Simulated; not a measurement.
# GdSe (Fm-3m): convergence with wavefunction cutoff

Aim: find how far wavefunction cutoff must go before the results for GdSe settle, at LDA. This setting moves, with any that are tied to it; all else stays.

Program: an electronic-structure code. These are calculated values, not measurements. Logs are shortened: lines on timing, memory, paths and dates and some standing lists are left out, and cuts for length are marked.

### 1 The crystal as given

The structure is cubic, space group Fm-3m (No. 225). The conventional cell has a = 5.771 Å, b = 5.771 Å, c = 5.771 Å, α = 90.00°, β = 90.00°, γ = 90.00°. Gd (site symmetry m-3m) has 6 Se at 2.89 Å as nearest neighbours. Se (site symmetry m-3m) is surrounded by 6 Gd at 2.89 Å.

### 2 With wavefunction cutoff 400 eV

Input file input.yaml:

```yaml
crystal:
  lattice:
    - [0.0, 2.8855, 2.8855]
    - [2.8855, 0.0, 2.8855]
    - [2.8855, 2.8855, 0.0]
  atoms:
    - { symbol: Gd, position: [0.0, 0.0, 0.0], spin: 7.0 }
    - { symbol: Se, position: [0.5, 0.5, 0.5] }
hamiltonian:
  xc: lda
  pseudopotentials: { kind: paw, level: accurate }
magnetization:
  spin_polarized: true
kpoints:
  mp_grid: { grid: [7, 7, 7] }
scf:
  occupations: { method: gaussian, width: 0.05 }
output:
  forces: true
  stress: true
  eigenvalues: true
basis:
  ecutwfc: "400 eV"
```

Potentials or basis: built-in PAW earlier set.

Run with:

```sh
$ dft run input.yaml --threads 2 --pin off --max-ram 5632MiB --backend cpu --events-out ev --progress --plain --runs-dir out
```

It took 7.6 s on 2 threads of Intel Xeon Platinum 8259CL at 2.50GHz (Skylake/Cascade Lake), shared host; peak memory 0.47 GiB.

What came out:

| Quantity | Value |
| --- | --- |
| Free energy | -14521.6877 eV |
| Pressure | -2.8 GPa |
| Band gap on the k mesh | none (metal or under the smearing width) |
| Net moment | 6.75 μB per cell |
| Absolute moment | 6.83 μB per cell |
| Site moments | Gd +6.73; Se -0.03 μB |

### 3 With wavefunction cutoff 500 eV

input.yaml: that of step 2 with these lines changed.

```diff
@@ -22,2 +22,2 @@
 basis:
-  ecutwfc: "400 eV"
+  ecutwfc: "500 eV"
```

Potentials or basis: built-in PAW earlier set.

Run with:

```sh
$ dft run input.yaml --threads 2 --pin off --max-ram 5632MiB --backend cpu --events-out ev --progress --plain --runs-dir out
```

It took 4.4 s on 2 threads of Intel Xeon Platinum 8259CL at 2.50GHz (Skylake/Cascade Lake), shared host; peak memory 0.5 GiB.

Results:

- Free energy: -14522.2111 eV
- Pressure: -2.8 GPa
- Band gap on the k mesh: none (metal or under the smearing width)
- Net moment: 6.75 μB per cell
- Absolute moment: 6.83 μB per cell
- Site moments: Gd +6.73; Se -0.03 μB

### 4 With wavefunction cutoff 600 eV

input.yaml: that of step 3 with these lines changed.

```diff
@@ -22,2 +22,2 @@
 basis:
-  ecutwfc: "500 eV"
+  ecutwfc: "600 eV"
```

Run with:

```sh
$ dft run input.yaml --threads 2 --pin off --max-ram 5632MiB --backend cpu --events-out ev --progress --plain --runs-dir out
```

It took 5.1 s on 2 threads of Intel Xeon Platinum 8259CL at 2.50GHz (Skylake/Cascade Lake), shared host; peak memory 0.54 GiB.

Results:

```
Free energy            : -14522.2266 eV
Pressure               : -2.7 GPa
Band gap on the k mesh : none (metal or under the smearing width)
Net moment             : 6.75 μB per cell
Absolute moment        : 6.83 μB per cell
Site moments           : Gd +6.73; Se -0.03 μB
```

### 5 With wavefunction cutoff 700 eV

input.yaml: that of step 4 with these lines changed.

```diff
@@ -22,2 +22,2 @@
 basis:
-  ecutwfc: "600 eV"
+  ecutwfc: "700 eV"
```

Run with:

```sh
$ dft run input.yaml --threads 2 --pin off --max-ram 5632MiB --backend cpu --events-out ev --progress --plain --runs-dir out
```

Wall time 5.5 s (2 threads of Intel Xeon Platinum 8259CL at 2.50GHz (Skylake/Cascade Lake), shared host); peak memory 0.58 GiB.

Results:

```yaml
Free_energy: -14522.2275 eV
Pressure: -2.7 GPa
Band_gap_on_the_k_mesh: none (metal or under the smearing width)
Net_moment: 6.75 μB per cell
Absolute_moment: 6.83 μB per cell
Site_moments: Gd +6.73; Se -0.03 μB
```

### 6 With wavefunction cutoff 850 eV

input.yaml: that of step 5 with these lines changed.

```diff
@@ -22,2 +22,2 @@
 basis:
-  ecutwfc: "700 eV"
+  ecutwfc: "850 eV"
```

Potentials or basis: built-in PAW earlier set.

Run with:

```sh
$ dft run input.yaml --threads 2 --pin off --max-ram 5632MiB --backend cpu --events-out ev --progress --plain --runs-dir out
```

It took 6.5 s on 2 threads of Intel Xeon Platinum 8259CL at 2.50GHz (Skylake/Cascade Lake), shared host; peak memory 0.67 GiB.

It converged, with:

```yaml
Free_energy: -14522.2286 eV
Pressure: -2.7 GPa
Band_gap_on_the_k_mesh: none (metal or under the smearing width)
Net_moment: 6.75 μB per cell
Absolute_moment: 6.83 μB per cell
Site_moments: Gd +6.73; Se -0.03 μB
```

### 7 With wavefunction cutoff 1000 eV

input.yaml: that of step 6 with these lines changed.

```diff
@@ -22,2 +22,2 @@
 basis:
-  ecutwfc: "850 eV"
+  ecutwfc: "1000 eV"
```

Run with:

```sh
$ dft run input.yaml --threads 2 --pin off --max-ram 5632MiB --backend cpu --events-out ev --progress --plain --runs-dir out
```

Run time: 8.1 s. Hardware: 2 threads of Intel Xeon Platinum 8259CL at 2.50GHz (Skylake/Cascade Lake), shared host; peak memory 0.71 GiB.

The run converged. Its results:

| Quantity | Value |
| --- | --- |
| Free energy | -14522.2292 eV |
| Pressure | -2.7 GPa |
| Band gap on the k mesh | none (metal or under the smearing width) |
| Net moment | 6.75 μB per cell |
| Absolute moment | 6.83 μB per cell |
| Site moments | Gd +6.73; Se -0.03 μB |

### 8 With wavefunction cutoff 1200 eV

input.yaml: that of step 7 with these lines changed.

```diff
@@ -22,2 +22,2 @@
 basis:
-  ecutwfc: "1000 eV"
+  ecutwfc: "1200 eV"
```

Run with:

```sh
$ dft run input.yaml --threads 2 --pin off --max-ram 5632MiB --backend cpu --events-out ev --progress --plain --runs-dir out
```

It took 10 s on 2 threads of Intel Xeon Platinum 8259CL at 2.50GHz (Skylake/Cascade Lake), shared host; peak memory 0.85 GiB.

The run converged. Its results:

```yaml
Free_energy: -14522.2295 eV
Pressure: -2.7 GPa
Band_gap_on_the_k_mesh: none (metal or under the smearing width)
Net_moment: 6.75 μB per cell
Absolute_moment: 6.83 μB per cell
Site_moments: Gd +6.73; Se -0.03 μB
```

### 9 With wavefunction cutoff 1400 eV

input.yaml: that of step 8 with these lines changed.

```diff
@@ -22,2 +22,2 @@
 basis:
-  ecutwfc: "1200 eV"
+  ecutwfc: "1400 eV"
```

Potentials or basis: built-in PAW earlier set.

Run with:

```sh
$ dft run input.yaml --threads 2 --pin off --max-ram 5632MiB --backend cpu --events-out ev --progress --plain --runs-dir out
```

It took 13 s on 2 threads of Intel Xeon Platinum 8259CL at 2.50GHz (Skylake/Cascade Lake), shared host; peak memory 0.92 GiB.

It converged, with:

```
Free energy            : -14522.2296 eV
Pressure               : -2.7 GPa
Band gap on the k mesh : none (metal or under the smearing width)
Net moment             : 6.75 μB per cell
Absolute moment        : 6.83 μB per cell
Site moments           : Gd +6.73; Se -0.03 μB
```

### 10 With wavefunction cutoff 1700 eV

input.yaml: that of step 9 with these lines changed.

```diff
@@ -22,2 +22,2 @@
 basis:
-  ecutwfc: "1400 eV"
+  ecutwfc: "1700 eV"
```

Potentials or basis: built-in PAW earlier set.

Run with:

```sh
$ dft run input.yaml --threads 2 --pin off --max-ram 5632MiB --backend cpu --events-out ev --progress --plain --runs-dir out
```

Log:

```text
Warning: RAYON_NUM_THREADS=2 ignored (pool sized by the plan → 2); use --threads N
Engine: dft, x86_64-unknown-linux-gnu
Pseudopotentials: kind: paw, level: accurate
Pseudopotential: Gd, paw, valence charge 18, recommended cutoff 710 eV (high), Gd.paw
Pseudopotential: Se, paw, valence charge 16, recommended cutoff 580 eV (normal), Se.paw#accurate
Functional definition: SPW92
  exchange = slater_x
  correlation = pw_c
Crystal: 2 atoms, lattice volume = 48.050 Å³
Basis set: ecut = 1700 eV, 7727 PW (Γ)
Bands: 25, of which v1, the nominal top of the filled ones, is band 17 counted from 1 (16 counted from 0)
Symmetry: 48 space group operations
Space group: Fm-3m (ITA 225), of the structure as read, at distance tolerance 3.6e-5 Å
Magnetic group: BNS 225.116 (UNI 1618), of the structure as read, at distance tolerance 3.6e-5 Å
k-points: 20 of 343
Non-local potential: Gd, projectors of the file, l = 0: 2, l = 1: 2, l = 2: 2, l = 3: 3
Non-local potential: Se, projectors of the file, l = 0: 3, l = 1: 3, l = 2: 3, l = 3: 2, l = 4: 1
PAW form: soft (Blöchl's): semilocal exchange-correlation on the pseudo side does not see the compensation charge
PAW frozen core: Gd, regenerated for the run's functional, and the local potential with it (the file was generated under x = pbe(κ = 0.804, μ = 0.2195149727645171), c = pbe(β = 0.06672455060314922))
PAW frozen core: Se, regenerated for the run's functional, and the local potential with it (the file was generated under x = pbe(κ = 0.804, μ = 0.2195149727645171), c = pbe(β = 0.06672455060314922))
[... 19 lines left out ...]
SCF 1 converged in 10 iterations: F = -14522.229693 eV  dr2 = 3.29e-8
SCF converged after 10 iterations
Magnetization: 6.7516 μB (20.3758 up, 13.6242 down)
Absolute magnetization: 6.8345 μB (∫|ρ↑−ρ↓|, with the PAW one-centre terms)
Spin contamination: 0.0825 ħ² per cell (⟨S²⟩ above its minimum at these occupations)
Per-site moments (μB) at R_I (Å): [(6.729513942722269, 1.19026875), (-0.02923191772354978, 1.19026875)]
Free energy (F): -14522.229693 eV
Harris-Foulkes:  -14522.229693 eV  (|F-HF|=2.43e-8)
Internal energy: -14522.226113 eV  (E = F + TS)
E sigma→0 (E₀):  -14522.227903 eV
Entropy (-TS):   -0.003580 eV (-1.790 meV/atom)
Fermi energy:    13.608939 eV
--- Per-component energies (eV) ---
  E_band       = -330.495985
  E_kinetic    = 557.163310
  E_local      = -6004.048499  (includes V_loc(G=0)·N_el)
  E_nonlocal   = 1519.420122
  E_hartree    = 2114.938287
  E_xc         = -929.519284
  E_vxc        = -360.175035  (∫ρ·V_xc dr)
  E_paw        = -7682.982020  (= ΣΔE_a, less E_core_relax)
  E_vpaw       = -272.723995  (= ΣTr[D̂ρ^β], less what the cores' own moments, if any, meet on the grid)
  E_core_relax = -0.000107  (the energy of the cores' relaxation)
  E_aug_tail   = -0.000010  (compensation charges beyond the density's cutoff)
  E_ewald      = -4100.700330
  E_core_change = 3.502417  (= ΣΔE_core)
  E_smearing   = -0.003580  (= −TS)
  E_closure    = 0.000000  (closes the sum)
  Σ components = -14522.229693   (vs F -14522.229693, Δ=0.00e0)
--- Forces (eV/Å), atoms counted from 1 ---
  atom   1  Gd     0.00000000     0.00000000     0.00000000
  atom   2  Se     0.00000000    -0.00000000     0.00000000
  max |Σ_I F_I| component: 1.40e-28 eV/Å
--- Stress (GPa, compression-positive) ---
       -2.749259       0.000000      -0.000000
       -0.000000      -2.749259      -0.000000
        0.000000       0.000000      -2.749259
  P = ⅓ Tr σ = -2.7493 GPa (-27.493 kbar)
--- Band table (eV; the first three rows and the last of 40) ---
  k-point 0 ↑: bands = ["-35.2373", "-35.2373", "-35.2256", "-35.2256", "-35.2256", "-31.6147", "-9.0911", "-9.0911", "-9.0911", "-1.2630", "8.9155", "8.9155", "8.9155", "9.2318", "9.2897", "9.2897", "9.2897", "11.3738", "11.3738", "11.3738", "13.5448", "13.5448", "13.5448", "14.3977", "14.3977"]
  k-point 1 ↑: bands = ["-35.2373", "-35.2373", "-35.2255", "-35.2255", "-35.2255", "-31.6119", "-9.1648", "-9.0953", "-9.0953", "-1.0638", "8.7606", "8.9152", "8.9152", "9.2387", "9.2748", "9.2748", "9.2903", "10.3103", "10.7158", "10.7158", "13.7807", "13.9341", "13.9341", "15.4122", "15.4122"]
  k-point 2 ↑: bands = ["-35.2373", "-35.2373", "-35.2255", "-35.2255", "-35.2255", "-31.6057", "-9.3226", "-9.1046", "-9.1046", "-0.5957", "7.9905", "8.9159", "8.9159", "9.2455", "9.2455", "9.2526", "9.2916", "9.4613", "9.8296", "9.8296", "14.2807", "14.8732", "14.8732", "17.4326", "17.4326"]
  k-point 19 ↓: bands = ["-35.2437", "-35.2432", "-35.2319", "-35.2318", "-35.2317", "-28.7472", "-7.2704", "-7.2445", "-7.1168", "-0.3888", "8.6077", "9.2051", "9.3865", "13.6081", "13.8218", "13.9759", "13.9956", "14.0246", "14.0715", "14.1232", "15.0424", "16.0472", "17.2369", "17.9317", "18.0486"]
```

It took 16 s on 2 threads of Intel Xeon Platinum 8259CL at 2.50GHz (Skylake/Cascade Lake), shared host; peak memory 1.1 GiB.

What came out:

```yaml
Free_energy: -14522.2297 eV
Pressure: -2.7 GPa
Band_gap_on_the_k_mesh: none (metal or under the smearing width)
Net_moment: 6.75 μB per cell
Absolute_moment: 6.83 μB per cell
Site_moments: Gd +6.73; Se -0.03 μB
```

### 11 Summary

| wavefunction cutoff | energy less the tightest run, at zero smearing (meV/atom) | pressure (GPa) | SCF cycles | CPU time (s) | peak memory (GiB) |
| --- | --- | --- | --- | --- | --- |
| 400 eV | 270.99 | -2.84 | 11 | 10 | 0.47 |
| 500 eV | 9.28 | -2.76 | 11 | 7.5 | 0.5 |
| 600 eV | 1.57 | -2.75 | 11 | 9 | 0.54 |
| 700 eV | 1.10 | -2.75 | 11 | 9.6 | 0.58 |
| 850 eV | 0.56 | -2.75 | 11 | 12 | 0.67 |
| 1000 eV | 0.25 | -2.75 | 11 | 15 | 0.71 |
| 1200 eV | 0.12 | -2.75 | 11 | 19 | 0.85 |
| 1400 eV | 0.06 | -2.75 | 10 | 24 | 0.92 |
| 1700 eV | 0.00 | -2.75 | 10 | 31 | 1.1 |

Against the tightest run, the energy stays within 1 meV/atom from 850 eV on; the pressure stays within 0.1 GPa from 400 eV on. The tightest run that finished is the yardstick and may itself not be fully converged.

Caveats: spin-orbit coupling is left out, which moves the levels of the heavy elements; a cell with one magnetic atom can't hold antiferromagnetic order, which such compounds often take; without U or exact exchange the f levels are misplaced, which can close gaps and shift moments and volumes; the PAW data sets come from PBE, with cores solved anew for the run's functional, which leaves a small shift of forces and pressure.
